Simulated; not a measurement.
Ti2O3 (P2_1/m), ideal shear of a crystal plane

Level of theory: DFT PBEsol, scalar-relativistic, plane waves, PAW. The runs took a 420 eV cutoff, a Γ-centred 7×11×3 mesh and Gaussian smearing (0.03 eV). No spin polarisation. Energies are free energies at this smearing, counted from the undisturbed cell; pressure is positive in compression.

Reference structure (relaxed at this level; this form isn't the usual structure):

```xyz
20
Lattice="-5.0606 0.0000 0.0075 0.0000 -2.9532 0.0000 2.1493 0.0000 14.3305" Properties=species:S:1:pos:R:3 pbc="T T T"
Ti   -0.4349   -2.2149    2.8832
Ti   -1.8906   -2.2149   10.0522
Ti   -1.8592   -2.2149   12.6591
Ti   -0.4035   -2.2149    5.4901
Ti   -3.0581   -0.7383    5.1792
Ti    0.5469   -0.7383   12.3407
Ti   -1.5710   -0.7383    0.6172
Ti   -3.0266   -0.7383    7.7861
O    -1.2070   -0.7383    4.2199
O    -2.6627   -0.7383   11.3889
O     0.0768   -0.7383    1.7785
O    -1.3788   -0.7383    8.9474
O    -3.9391   -2.2149    4.1187
O    -0.3341   -2.2149   11.2802
O    -0.9781   -0.7383   13.7197
O     0.4776   -0.7383    6.5507
O    -2.0827   -2.2149    1.7219
O    -3.5384   -2.2149    8.8909
O     1.3504   -2.2149   13.6109
O    -2.2545   -2.2149    6.4494
```

The cut lies on the cell's a–b face, a (0 0 1) plane (indices in the standard cell, whose axes needn't be the Cartesian ones shown) of area 14.95 Å², between layers 1.23 Å apart. Vector c is tilted by f times 1·a + 0·b (length 5.061 Å) with the atoms' Cartesian places fixed: one unrelaxed fault a cell. The traction is dγ/du, the slope of γ against the slip u in Å.

```
     f  γ (mJ/m²) traction (GPa)
0.0000          0             0.0
0.1000       1659            76.5
0.2000       7929           155.5
0.3000      13688            24.4
0.4000       9472          -149.4
0.5000       3061           -83.0
0.6000       1006           -10.0
0.7000       1054             5.8
0.8000       1191            -3.2
0.9000        644           -17.0
```

Read off the first barrier and the stress needed to climb it, and compare with Frenkel's sinusoid.

The traction changes sign between f = 0.300 and 0.400, so by linear interpolation the first maximum lies at f = 0.314, a slip of 1.59 Å, with γ ≈ 13718 mJ/m², which stands in for the unstable fault energy γ_us, and the steepest sampled slope before it is 155.5 GPa. A sinusoid γ = γ_us sin²(πu/λ) with its maximum there has λ = 3.18 Å and a largest slope πγ_us/λ = 135.6 GPa (1 mJ/m² per Å = 0.01 GPa).

Is there a metastable fault on this line?

The samples dip to a local minimum of 1006 mJ/m² at f = 0.600. If it survives relaxation and slip across the line, it is a planar fault that lets a dislocation split into partials, more widely the lower its energy (an antiphase boundary, where the slip puts unlike atoms in each other's places). Between this point and the perfect stacking at f = 1 the samples rise only to 1191 mJ/m², so slip in the opposite sense meets a far lower barrier than the first maximum.

The cut is rigid; relaxing the faces lowers these energies and usually the stresses.

The gap closes along the scan, which can put kinks into the curve.

Cost: 10 runs of about 10 core-minutes in all, on AMD EPYC 9R45 (Zen 5) (shared hosts).